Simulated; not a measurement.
GaIr: distorted cells

Theory: DFT PBE, scalar-relativistic, plane waves, PAW.

Settings: cutoff 420 eV, Γ-centred mesh 12×12×12 on the computed 2-atom cell, Gaussian smearing of 0.10 eV; no spin polarisation.

Reference cell:

```xyz
2
Lattice="3.0040 0.0000 0.0000 0.0000 3.0040 0.0000 0.0000 0.0000 3.0040" Properties=species:S:1:pos:R:3 pbc="T T T"
Ga    0.0000    0.0000    0.0000
Ir    1.5020    1.5020    1.5020
```

Each variant moves atoms of this cell by the vectors given, if any (Å), and then applies a symmetric strain (tensor components, Cartesian axes). The reference cell isn't relaxed at this level. Energies are per atom at zero smearing, counted from the lowest variant. Pressure is positive in compression.

1. no strain; moves: Ir2 (0.150, 0.000, 0.000)
2. no strain; moves: Ga1 (0.000, 0.150, 0.000)
3. strain (xx yy zz yz xz xy, %) 2.41 1.24 1.54 0.62 -0.11 2.00; moves: Ga1 (-0.112, 0.021, -0.098); Ir2 (0.112, -0.021, 0.098)
4. no strain; moves: Ga1 (0.028, 0.006, 0.085)

```csv
variant,ΔE (meV/atom),P (GPa),largest force (eV/Å),space group
1,25.4,15.09,1.06,P4mm
2,25.4,15.09,1.06,P4mm
3,122.2,8.94,2.45,P1
4,0.0,13.71,0.64,P1
```

 Variants 1 and 2 give the same numbers, which suggests that symmetry relates their distortions.

Spin–orbit coupling is left out, which can shift energies with elements as heavy as these.

Time and hardware: 4 timed runs behind this (PBE single point; inputs of 2 atoms) took 7.1 to 44 s of wall time each, on one thread (processor not recorded). The program was a development build.
